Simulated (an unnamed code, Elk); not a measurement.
# Band structure of CdS

```yaml
crystal:
  lattice:
    - [0.00000, 2.94295, 2.94295]
    - [2.94295, 0.00000, 2.94295]
    - [2.94295, 2.94295, 0.00000]
  atoms:
    - { symbol: Cd, position: [0.00000, 0.00000, 0.00000] }
    - { symbol: S, position: [0.75000, 0.75000, 0.75000] }
```

Atom numbers follow the list: Cd1, S2.

Structure from Materials Project entry mp-2469 (possibly hypothetical), not relaxed further.

All numbers below come from DFT, PBE, all-electron APW+lo, Dirac cores, scalar-relativistic bands with second-variational spin-orbit coupling (Elk 11.2.3 with local patches).

Sampling and basis: a Γ-centred 7×7×7 k mesh, Fermi–Dirac smearing of 0.0272 eV, R·Kmax = 8 on the mean sphere radius, lmax = 10, no spin polarisation; local orbitals for empty d or f shells were added to the species files; the unnamed code's LAPW agrees with Elk's plain run of this crystal within 0.15 eV in the gap (where the two part, Elk's levels and gaps are left out); second-variational spin–orbit splittings of p shells run somewhat low.

Points in fractions of the reciprocal vectors of this cell: Γ (0, 0, 0), X (-0.5, -0.5, 0), U (-0.375, -0.375, 0.25), K (-0.375, 0, 0.375), L (0, 0, 0.5), W (-0.5, -0.25, 0.25). The path joins them by straight lines in the order Γ–X–U–K–Γ–L–W–X; legs that retrace an earlier one aren't tabulated. Energies are in eV from the top of the valence band.

Q: List the levels at K between -20 and 10 eV.

A: -11.71 (×2), -7.80, -7.70, -7.69, -7.39, -7.17, -7.14, -7.02, -6.94, -6.62, -6.48, -3.84, -3.80, -2.45, -2.40, -1.47, -1.46, 4.22, 4.23, 5.36, 5.37, 8.38, 8.44, 8.91, 8.94, 9.39, 9.52.

Q: List the levels at Γ between -20 and 10 eV.

A: -12.22 (×2), -7.92 (×4), -7.41 (×2), -7.07 (×4), -0.04 (×2), 0.00 (×4), 1.06 (×2), 6.26 (×2), 6.65 (×4).

Q: List the levels at L between -20 and 10 eV.

A: -11.82 (×2), -7.87 (×2), -7.51 (×2), -7.26 (×2), -6.96 (×2), -6.68 (×2), -4.25 (×2), -0.75 (×2), -0.71 (×2), 2.95 (×2), 6.90 (×2), 7.06 (×2), 7.38 (×2).

Q: What is the band gap?

A: 1.06 eV, direct at Γ.

Q: What is the character of the state at the top of the valence band on the path?

A: S p 56 %, Cd d 11 % inside the spheres, with 31 % between them (or in higher l).

Q: What is the character of the state at the bottom of the conduction band on the path?

A: Cd s 27 %, S s 22 % inside the spheres, with 51 % between them (or in higher l).

Wall time of the runs with 2 atoms in the input: unnamed code, 16 s on one thread (processor not recorded). The unnamed code was a development build.
